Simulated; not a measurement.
# MnGa4: magnetic states

The task here is to estimate one member of a computed series from the others.

Program: an electronic-structure code. Level of theory: DFT PBEsol, scalar-relativistic, plane waves, PAW. These are calculated values, not measurements.

### The system as given

Symmetry: Im-3m, No. 229, cubic system. The conventional cell has a = 5.544 Å, b = 5.544 Å, c = 5.544 Å, α = 90.00°, β = 90.00°, γ = 90.00°. Around Mn (site symmetry m-3m) lie 8 Ga at 2.40 Å. Ga (site symmetry -3m) has 2 Mn at 2.40 Å in its first shell of neighbours.

As a file:

```
CELL_PARAMETERS angstrom
-2.77186 2.77186 2.77186
2.77186 -2.77186 2.77186
2.77186 2.77186 -2.77186
ATOMIC_POSITIONS crystal
Mn 0.00000 0.00000 0.00000
Ga 0.00000 0.00000 0.50000
Ga 0.00000 0.50000 0.00000
Ga 0.50000 0.00000 0.00000
Ga 0.50000 0.50000 0.50000
```

The structure comes from the Materials Project (structure only); it is used as listed.

### The base input

Contents of input.yaml:

```yaml
crystal:
  lattice:
    - [-2.77186439, 2.77186439, 2.77186439]
    - [2.77186439, -2.77186439, 2.77186439]
    - [2.77186439, 2.77186439, -2.77186439]
  atoms:
    - { symbol: Mn, position: [0.0, 0.0, 0.0], spin: 0.59 }
    - { symbol: Ga, position: [0.0, 0.0, 0.5] }
    - { symbol: Ga, position: [0.0, 0.5, 0.0] }
    - { symbol: Ga, position: [0.5, 0.0, 0.0] }
    - { symbol: Ga, position: [0.5, 0.5, 0.5] }
basis:
  ecutwfc: 420
kpoints:
  mp_grid: { grid: [10, 10, 10] }
hamiltonian:
  xc: pbesol
scf:
  occupations: { method: gaussian, width: 0.1 }
output:
  forces: true
  stress: true
  eigenvalues: true
  populations: true
  write_density: true
  write_potential: true
  elf: true
  volumetric_format: npy
magnetization:
  spin_polarized: true
```

Its results, from an earlier run: -3768.5026 eV/atom at zero smearing, pressure -1.85 GPa, largest force 0.000 eV/Å, no gap on the mesh, site moments Mn +0.59 μB, in 12 SCF cycles and 51 s.

Set-up of the first run:

Contents of input.yaml:

```yaml
crystal:
  lattice:
    - [-2.77186439, 2.77186439, 2.77186439]
    - [2.77186439, -2.77186439, 2.77186439]
    - [2.77186439, 2.77186439, -2.77186439]
  atoms:
    - { symbol: Mn, position: [0.0, 0.0, 0.0] }
    - { symbol: Ga, position: [0.0, 0.0, 0.5] }
    - { symbol: Ga, position: [0.0, 0.5, 0.0] }
    - { symbol: Ga, position: [0.5, 0.0, 0.0] }
    - { symbol: Ga, position: [0.5, 0.5, 0.5] }
basis:
  ecutwfc: 420
kpoints:
  mp_grid: { grid: [10, 10, 10] }
hamiltonian:
  xc: pbesol
scf:
  occupations: { method: gaussian, width: 0.1 }
  lower_state_search: "off"
output:
  forces: true
  stress: true
  eigenvalues: true
```

The run is started by

```
dft run input.yaml --threads 1 --pin off --max-ram 2560MiB --backend cpu --events-out ev --progress --plain --runs-dir out
```

Steps of the session up to this table: Magnetic start: no spin polarisation; Magnetic start: ferromagnetic; Start: large parallel starting moments; Magnetic start: antiferromagnetic, doubled cell, propagation vector (0, 0, 1/2); Start: antiferromagnetic, doubled cell, propagation vector (1/2, 1/2, 1/2); Start: small parallel starting moments.

One of the session's tables, all rows but one given; the rest of the session is left out.

It belongs to the step «The magnetic starts in order of energy». 

| start | energy above the lowest (meV/atom) | pressure (GPa) |
| --- | --- | --- |
| antiferromagnetic, doubled cell, propagation vector (1/2, 1/2, 1/2) | 0.00 | -1.4 |
| ferromagnetic | 6.43 | -1.8 |
| large parallel starting moments | 6.43 | -1.8 |
| small parallel starting moments | 6.43 | -1.8 |
| antiferromagnetic, doubled cell, propagation vector (0, 0, 1/2) | ? | ? |
| no spin | 11.7 | -2.1 |

Estimate the missing values for antiferromagnetic, doubled cell, propagation vector (0, 0, 1/2).

As computed: energy above the lowest (meV/atom): 11.5; pressure (GPa): -2.0. In the column «energy above the lowest (meV/atom)» it lies between small parallel starting moments (6.43) and no spin (11.7).

To keep in mind: Warnings in the runs' records: seeded moment not kept.

Time and hardware: 7 of the runs behind this (PBEsol single point; inputs of 5 to 10 atoms) took 9 s to 2.6 min of wall time each (median 32 s), on one thread of Intel Xeon Platinum 8375C (Ice Lake). The hosts were shared, and the program was a development build.
